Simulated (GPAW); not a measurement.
Runs of GPAW 26.7.0 on CuO (Tenorite). Symmetry: C2/c, No. 15, monoclinic system. Conventional cell: a = 4.684 Å, b = 3.423 Å, c = 5.129 Å, α = 90.00°, β = 99.54°, γ = 90.00°. Around Cu (site symmetry -1) lie 4 O at 1.95 to 1.96 Å. O (site symmetry 2) is surrounded by 4 Cu at 1.95 to 1.96 Å. 

```csv
task,level,potentials or basis,k mesh,cutoff (eV),maxiter,convergence,band path,band points,mesh quality,gap on the mesh (eV),pressure (GPa),largest force (eV/Å)
single point,PBE,"GPAW PAW data sets (gpaw-data 1.2.1), pw",6 × 6 × 3,650,120,default,-,-,coarse,none,6.0,0.17
band structure,PBEsol,"PAW data sets generated in the run's folder for this functional, pw",6 × 6 × 4,800,150,-,"GYFLI,I1ZF1,YX1,XGN,MG",100,coarse,-,(b),(a)
band structure,LDA,"the program's PAW data sets (release 1.2.1) made for this functional, pw",6 × 6 × 4,800,150,-,"GYFLI,I1ZF1,YX1,XGN,MG",100,coarse,-,-8.1,0.43
single point,PBE,"GPAW PAW data sets (gpaw-data 1.2.1), pw",8 × 8 × 4,650,120,default,-,-,not flagged,none,5.9,0.19
```

Alike in all rows: no spin polarisation; cell as given; smearing fermi-dirac 0.05 eV.

**Question.** Estimate the missing entries.

**Answer.** (a) 0.29; (b) -0.1.

Caveats: some runs use coarse meshes; with this Cu data set, volumes or pressures lay over 1.5 % or 2 GPa off other programs in two to four cells of ten; the run has no spin polarisation; semilocal functionals often make such compounds metallic where correlation or magnetic order opens a gap, which also shifts bond lengths; the cutoff is short for stress and forces, so pressures can be off by a GPa or more (some runs).

A gap of «none» marks a metal or a gap under the smearing width.

Wall-clock times with 4 atoms in the input: PBE single point (2 runs), 58 to 60 s each; LDA band structure, 2.5 min; PBEsol band structure, 2.5 min. They ran on one thread of AMD EPYC 9R45 (Zen 5) or Arm Neoverse V2. This isn't a like-for-like benchmark. The hosts were shared with other jobs, which can slow a run.
